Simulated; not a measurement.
MgTe:

```
CELL_PARAMETERS angstrom
4.52000 0.00000 0.00000
-2.26000 3.91443 0.00000
0.00000 0.00000 7.33000
ATOMIC_POSITIONS crystal
Te 0.66667 0.33333 0.88500
Te 0.33333 0.66667 0.38500
Mg 0.66667 0.33333 0.50000
Mg 0.33333 0.66667 0.00000
```

```yaml
Program: an electronic-structure code
Task: relaxation of cell and atoms
Functional: PBEsol
Potentials_or_basis: built-in PAW
Cutoff: "420 eV (not typed: the program's choice for these potentials)"
k_mesh: 7 × 7 × 4
Occupations: fermi-dirac, width 0.05 eV
Spin: no spin polarisation
```

At the start: volume 32.42 Å³/atom.

Q: Where does the relaxation end?

A: It ends after 5 steps and the volume is 33.38 Å³/atom (+2.9 %); space group P6_3mc (No. 186, to 0.05 Å).

The path:
```
step  energy change (eV)  largest force (eV/Å)  volume (Å³)
   1              0.0000                0.2250       129.69
   2             -0.0205                0.1125       135.09
   3             -0.0259                0.0027       133.65
   4             -0.0260                0.0010       133.52
   5             -0.0263                0.0010       133.52
```

Final structure:
```cif
data_structure
_symmetry_space_group_name_H-M 'P 1'
_symmetry_Int_Tables_number 1
_cell_length_a 4.5624
_cell_length_b 4.5624
_cell_length_c 7.4065
_cell_angle_alpha 90.000
_cell_angle_beta 90.000
_cell_angle_gamma 120.000
_cell_volume 133.52
loop_
_atom_site_label
_atom_site_type_symbol
_atom_site_fract_x
_atom_site_fract_y
_atom_site_fract_z
_atom_site_occupancy
Te1 Te 0.66667 0.33333 0.88103 1
Te2 Te 0.33333 0.66667 0.38103 1
Mg1 Mg 0.66667 0.33333 0.50397 1
Mg2 Mg 0.33333 0.66667 0.00397 1
```

Caveat: the plane-wave basis is chosen anew once the cell has moved, so the energies of steps on either side of that aren't comparable; the PAW data sets come from PBE, with cores solved anew for the run's functional, which leaves a small shift of forces and pressure.

Run time: a run of the PBEsol cell relaxation behind this (4 atoms in its input) took 27 s of wall time on one thread of Intel Xeon at 2.3 GHz, with a peak memory of 0.42 GiB. The command was `dft run input.yaml --threads 1 --pin off --max-ram 3584MiB --backend cpu --events-out ev --progress --plain --runs-dir out`. The host was shared, and the program was a development build.
